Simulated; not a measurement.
# Equilibrium volume of TiAl by functional

```
Ti Al
1.0
     2.83730    0.00000    0.00000
     0.00000    2.83730    0.00000
     0.00000    0.00000    4.05910
Ti Al
1 1
Direct
  0.00000 0.00000 0.00000
  0.50000 0.50000 0.50000
```

The cell is COD entry 1532769, as deposited and not checked against the literature; nothing was relaxed.

Spin polarisation is left out, and whether a magnetic state lies lower isn't shown here.

All-electron LAPW, scalar-relativistic.

Settings: a Γ-centred 12×12×8 k mesh, Fermi–Dirac smearing of 0.05 eV, basis error target 1 meV/atom, no spin polarisation.

With PBE, a Birch–Murnaghan fit over five volumes gives V0 = 16.23 Å³/atom, B0 = 113.5 GPa and B0′ = 3.93. At the listed cell (16.34 Å³/atom) the functionals give these pressures:

```tsv
functional	P (GPa)
PBE	-0.76
LDA	-7.38
PBEsol	-3.98
r²SCAN	-2.04
```

(1) Taking the stiffness at this cell, B = B0 + B0′P = 110.6 GPa, to hold for all functionals, estimate each one's zero-pressure volume for this shape.

(2) A second LDA run at V/V(cell) = 0.96 gives -3.04 GPa. Use both LDA points to improve its estimate.

(3) A second PBEsol run at V/V(cell) = 1.04 gives -7.76 GPa. Use both PBEsol points to improve its estimate.

Results:

(1) Murnaghan's form from the cell, V0 = V (1 − B0′P/B)^(−1/B0′), gives LDA 15.40, PBEsol 15.80, r²SCAN 16.05 Å³/atom, against 16.23 for PBE; in length, LDA -1.7 %, PBEsol -0.9 %, r²SCAN -0.4 % from PBE. Each functional's own stiffness differs, by 20 to 30 % at times, and the shifts of volume are uncertain by as much.

(2) The mean modulus over that step is −ΔP/Δln V = 106 GPa. A Murnaghan curve with the same B0′ through both points has B0 = 127 GPa and V0 = 15.29 Å³/atom, which replaces the first estimate of 15.40.

(3) The mean modulus over that step is −ΔP/Δln V = 97 GPa. A Murnaghan curve with the same B0′ through both points has B0 = 120 GPa and V0 = 15.77 Å³/atom, which replaces the first estimate of 15.80.

Timing: 10 timed runs behind this (inputs of 2 atoms) took 13 to 26 s of wall time each (median 18 s), on one thread of Arm Neoverse V1 (where recorded). Launch command of the longest: `dft run input.yaml --threads 1 --pin off --max-ram 2048MiB --backend cpu --events-out ev --progress --plain --runs-dir out`. Some hosts were shared, so the times are rough. The program was a development build.
